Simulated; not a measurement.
# ZrO2: a tetragonal deformation path

An exercise on one series of results from a longer session: the logs are not shown, and one member is left open.

The COD entry's cell or inner coordinates are ideal or old and differ from later refinements, so a difference from it is no clean test against experiment.

Program: an electronic-structure code. Level of theory: DFT PBE, scalar-relativistic, plane waves, PAW. These are calculated values, not measurements.

1 further run of the same task is left out (set aside as unsound or not needed).

### Starting point

The structure is cubic, space group Fm-3m (No. 225). Conventional cell: a = 5.116 Å, b = 5.116 Å, c = 5.116 Å, α = 90.00°, β = 90.00°, γ = 90.00°. Zr (site symmetry m-3m) is surrounded by 8 O at 2.22 Å. O (site symmetry -43m) has 4 Zr at 2.22 Å as nearest neighbours.

Structure file:

```cif
data_structure
_symmetry_space_group_name_H-M 'Fm-3m'
_symmetry_Int_Tables_number 225
_cell_length_a 5.1158
_cell_length_b 5.1158
_cell_length_c 5.1158
_cell_angle_alpha 90.000
_cell_angle_beta 90.000
_cell_angle_gamma 90.000
_cell_volume 133.89
loop_
_atom_site_label
_atom_site_type_symbol
_atom_site_symmetry_multiplicity
_atom_site_Wyckoff_symbol
_atom_site_fract_x
_atom_site_fract_y
_atom_site_fract_z
_atom_site_occupancy
Zr1 Zr 4 a 0.00000 0.00000 0.00000 1
O1 O 8 c 0.25000 0.75000 0.75000 1
```

This cell was relaxed beforehand with the same method: volume 11.16 Å³/atom, gap on the mesh 3.32 eV.

The first run:

At fixed volume and fractional coordinates, lengths along (0.000, 0.000, 1.000) are scaled against those across it; ρ is that ratio over its starting value.

Input file input.yaml:

```yaml
crystal:
  lattice:
    - [0.0, 2.8712881935, 2.0300007528]
    - [2.8712881935, 0.0, 2.0300007528]
    - [2.8712881935, 2.8712881935, 0.0]
  atoms:
    - { symbol: Zr, position: [0.0, 0.0, 0.0] }
    - { symbol: O, position: [0.25, 0.25, 0.25] }
    - { symbol: O, position: [0.75, 0.75, 0.75] }
basis:
  ecutwfc: 420
kpoints:
  mp_grid: { grid: [8, 8, 8] }
hamiltonian:
  xc: pbe
scf:
  occupations: { method: gaussian, width: 0.05 }
output:
  forces: true
  stress: true
  eigenvalues: true
```

Launch:

```console
$ dft run input.yaml --threads 1 --pin off --max-ram 2560MiB --backend cpu --events-out ev --progress --plain --runs-dir out
```

Steps of the session up to this table: At ρ = 0.707; ρ = 1.414; Point ρ = 0.850; Point ρ = 1.200; At ρ = 0.780; At ρ = 1.300; Point ρ = 0.920; ρ = 1.100; At ρ = 0.650; ρ = 1.500; Point ρ = 0.960; At ρ = 1.050.

One table of the session follows, with a row left open; its other results are not shown here.

It belongs to the step «The scan collected». Collected from the runs (energy zero: the undisturbed cell):

```
    ρ  ΔE (meV/atom)  pressure (GPa)  gap on the mesh (eV)
0.650         1425.3             4.7                  0.00
0.707         1104.5             5.0                  0.00
0.780          621.6             4.3                  0.00
0.850          262.6             1.6                  1.05
0.920           68.7             0.4                  2.25
0.960           16.5             0.1                  2.82
1.000            0.0             0.0                  3.32
1.050              ?               ?                     ?
1.100           91.3             0.3                  2.25
1.200          340.2             1.2                  0.89
1.300          716.2             2.4                  0.00
1.414         1224.1             3.2                  0.00
1.500         1569.0             2.4                  0.00
```

**Question.** Estimate the row for ρ = 1.050.

Worked estimate for «ΔE (meV/atom)». A straight line through the neighbours (1.000, 0.0) and (1.100, 91.3) gives 0.0 + (91.3 − 0.0) × (1.050 − 1.000) / (1.100 − 1.000) = 45.6; a parabola fitted to 4 rows on both sides gives 25.7.

As computed: ΔE (meV/atom): 23.8; pressure (GPa): 0.1; gap on the mesh (eV): 2.84. In «ΔE (meV/atom)» the line misses by +21.8 and the parabola by +1.9.

Where the gap reads zero, the mesh chosen for the insulator is on the coarse side.

Wall-clock times with 3 atoms in the input, where recorded: PBE single point (12 runs), 1.2 to 1.5 s each on one thread of AMD EPYC 7R43 (Zen 3); PBE cell relaxation, 6.3 s on one thread of Arm Neoverse V1. Each time covers all that its run computed. The hosts were shared with other jobs. The program was a development build.
